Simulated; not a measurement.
LiBr: convergence with smearing width

The system is LiBr.

```xyz
2
Lattice="0.0000 2.7506 2.7506 2.7506 0.0000 2.7506 2.7506 2.7506 0.0000" Properties=species:S:1:pos:R:3 pbc="T T T"
Br    2.8055    2.7223    2.7286
Li   -0.0218    0.0482    0.0323
```

The cell isn't the ideal one: atoms moved at random, drawn with an rms of 0.05 Å.

- Program: an electronic-structure code
- Task: convergence study
- Functional: LDA
- Potentials or basis: built-in PAW
- Cutoff: 420 eV (not typed: the program's choice for these potentials)
- k mesh: 6 × 6 × 6
- Occupations: gaussian, width 0.3 eV
- Spin: no spin polarisation

These are the settings of the first run; the series varies smearing width, with any setting tied to it.

Hardware: 2 threads of Arm Neoverse V1, with other jobs on the host.

```csv
smearing width,"energy less the tightest run, at zero smearing (meV/atom)",SCF cycles,CPU time (s),peak memory (GiB)
0.3 eV,0.00,6,3.9,0.33
0.2 eV,0.00,6,4,0.33
0.15 eV,0.00,6,4,0.33
0.1 eV,0.00,6,3.7,0.33
0.05 eV,0.00,6,3.8,0.33
0.025 eV,0.00,6,3.8,0.33
0.01 eV,0.00,6,3.9,0.33
0.005 eV,0.00,6,3.8,0.33
```

Against the tightest run, the energy stays within 1 meV/atom from 0.3 eV on. The tightest run that finished is the yardstick and may itself not be fully converged.
